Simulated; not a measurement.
LuP: convergence with xc grid

Input of the first run (xc grid 1); the others differ in this setting and in those tied to it:

The input input.yaml:

```yaml
crystal:
  lattice:
    - [0.0, 2.7618574834, 2.7618574834]
    - [2.7618574834, 0.0, 2.7618574834]
    - [2.7618574834, 2.7618574834, 0.0]
  atoms:
    - { symbol: Lu, position: [-0.019909, 0.003544, 0.01725] }
    - { symbol: P, position: [0.489919, 0.500973, 0.496748] }
hamiltonian:
  xc: pbe
  pseudopotentials: { kind: nc, accuracy: standard }
kpoints:
  mp_grid: { grid: [6, 6, 6] }
scf:
  occupations: { method: fermi_dirac, width: 0.1 }
output:
  forces: true
  stress: true
  eigenvalues: true
basis:
  xc_grid: 1
```

Potentials or basis: PseudoDojo standard (PBE files).

Run with:

```sh
$ dft run input.yaml --threads 2 --pin off --max-ram 5632MiB --backend cpu --events-out ev --progress --plain --runs-dir out
```

The cell isn't the ideal one: atoms moved at random, drawn with an rms of 0.05 Å.

The cell comes from a database or a generator and needn't be the stable form of this composition.

Hardware: 2 threads of Arm Neoverse V1, on a shared host.

```tsv
xc grid	energy less the tightest run, at zero smearing (meV/atom)	SCF cycles	CPU time (s)	peak memory (GiB)
1	0.00	9	35	0.55
2	0.00	9	36	0.57
3	0.00	9	36	0.64
4	0.00	9	38	0.77
5	0.00	9	42	1
```

Against the tightest run, the energy stays within 1 meV/atom from 1 on. The tightest run that finished is the yardstick and may itself not be fully converged.

The run has no spin-orbit coupling, so splittings on Lu are missing.
